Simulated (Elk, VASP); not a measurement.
## GaAs: from C11, C12, C44 to the moduli of a polycrystal

The cell as given, ahead of any relaxation:

It takes space group F-43m (No. 216, cubic). Conventional cell: a = 5.654 Å, b = 5.654 Å, c = 5.654 Å, α = 90.00°, β = 90.00°, γ = 90.00°. Around As (site symmetry -43m) lie 4 Ga at 2.45 Å. Ga (site symmetry -43m) has 4 As at 2.45 Å as nearest neighbours.

Constants in GPa on the cubic axes, for the cell relaxed at the run's level, with the atoms relaxed in the strained cells where symmetry lets them move; no spin polarisation, no spin-orbit coupling. Meshes are those of the run's cell of 2 atoms. Occupations: fermi-dirac 0.05 eV (run 1); fermi-dirac 0.05 eV (run 2). Space group F-43m.

```csv
run,level,program and potentials,k mesh,cell,C11,C12,C44
1,LDA,"VASP, LDA PAW files As, Ga_d, 600 eV",6 × 6 × 6,"relaxed, 22.07 Å³ an atom",117.3,53.1,58.1
2,PBE,"VASP, PBE PAW files As, Ga_d, 600 eV",6 × 6 × 6,"relaxed, 23.77 Å³ an atom",94.7,38.1,48.4
```

For run 1, work out the bulk, shear and Young's moduli of a random polycrystal, Poisson's ratio and the anisotropy, and test the cell's stability.

From the values as printed: B = (C11 + 2 C12)/3 = 74.5 GPa. Voigt: G_V = (C11 - C12 + 3 C44)/5 = 47.7; Reuss: G_R = 5 C44 (C11 - C12)/[4 C44 + 3 (C11 - C12)] = 43.9; Hill's mean, from the unrounded bounds, G = 45.8 GPa. Young's modulus E = 9BG/(3B + G) = 114.0 GPa, Poisson's ratio ν = (3B - 2G)/[2(3B + G)] = 0.245. Zener's ratio 2 C44/(C11 - C12) = 1.81, so the crystal is stiffest along ⟨111⟩ and softest along ⟨100⟩. C11 > |C12|, C11 + 2 C12 > 0 and C44 > 0 hold, so the cell is stable against small uniform strains, which says nothing of soft phonons. An equation of state at this level (Elk, all-electron APW+lo, large basis; mesh 8 × 8 × 8) gives B0 = 74.1 GPa at its minimum of 22.00 Å³ an atom, against 22.07 here. Over the runs shown B spans 57.0 to 74.5 GPa and C44 48.4 to 58.1.

The elastic anisotropy reflects the directional sp³ bonding of the zinc-blende network. Strain along ⟨111⟩ loads one set of Ga–As bonds directly, whereas strain along ⟨100⟩ can be taken up largely by opening and closing bond angles, which costs less energy. The tetragonal shear governed by C11 - C12 is likewise mainly bond bending. C44 also involves bond stretching, partly relieved by the displacement of the two sublattices against each other.

Both functionals give this same sense of anisotropy, but PBE lowers all three constants, C12 proportionally the most. Resistance to compression therefore falls more than resistance to shear. This probably follows largely from the larger PBE volume, since longer bonds have a weaker restoring force and the bulk modulus is especially sensitive to volume. The spread is thus more a matter of equilibrium bond length than of a different bonding picture. The close all-electron value of B0 supports the LDA compressibility, but does not independently test the shear constants or the anisotropy derived from them.

Wall times: LDA equation of state in Elk, 12 min on 4 threads of Arm Neoverse V1. The hosts were shared, so the times are rough.
